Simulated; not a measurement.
**SrMg₂N₂ (P-3m1), two-dimensional strain map**

These are results of an electronic-structure code, DFT LDA, scalar-relativistic, plane waves, PAW, not measurements. Cutoff 420 eV, Γ-centred 9×9×4 k-points, Gaussian smearing of 0.05 eV. No spin polarisation. Energies are free energies at this smearing, counted from the undisturbed cell; pressure is positive in compression.

Zero of the scan (as given, not relaxed at this level; it stands at -6.5 GPa, and it needn't be the usual structure):

```
CELL_PARAMETERS angstrom
3.64361 0.00000 0.00000
-1.82180 3.15546 0.00000
0.00000 0.00000 6.39976
ATOMIC_POSITIONS crystal
Sr 0.00000 0.00000 0.50000
Mg 0.66667 0.33333 0.86860
Mg 0.33333 0.66667 0.13140
N 0.66667 0.33333 0.22054
N 0.33333 0.66667 0.77946
```

The cell is strained by p along both x and y and by q along z, fractional coordinates fixed. Points are written (p, q).

Energy above the undisturbed cell in meV/atom (a dash: not computed):

```csv
p \ q,-0.080,-0.040,0.000,0.040,0.080
-0.080,156.7,90.4,64.6,71.5,104.9
-0.040,33.9,-6.6,-11.8,11.3,56.9
0.000,8.4,-11.4,0.0,35.8,90.9
0.040,52.9,50.3,75.2,121.3,183.9
0.080,146.9,158.6,194.7,249.4,318.1
```

Pressure in GPa:

```
 p \ q  -0.080  -0.040  0.000  0.040  0.080
-0.080    29.2    20.6   13.8    8.4    4.2
-0.040    13.1     6.6    1.6   -2.3   -5.2
 0.000     2.1    -2.8   -6.5   -9.3  -11.4
 0.040    -5.3    -9.0  -11.8  -13.8  -15.2
 0.080   -10.1   -13.0  -15.1  -16.5  -17.5
```

Gap on the k-mesh in eV:

```csv
p \ q,-0.080,-0.040,0.000,0.040,0.080
-0.080,1.86,1.87,1.71,1.44,0.89
-0.040,1.91,1.98,1.92,1.45,0.97
0.000,1.90,1.92,1.67,1.29,0.90
0.040,1.58,1.41,1.23,1.02,0.71
0.080,1.08,0.95,0.81,0.66,0.47
```

Cost: 25 of the runs behind this (LDA single point; inputs of 5 atoms) needed 3.3 to 6.1 s of wall time each (median 4.6 s), on one thread (processor not recorded). Launch command: `dft run input.yaml --threads 1 --pin off --max-ram 1228MiB --backend cpu --events-out ev --progress --plain --runs-dir out`. The program was a development build.
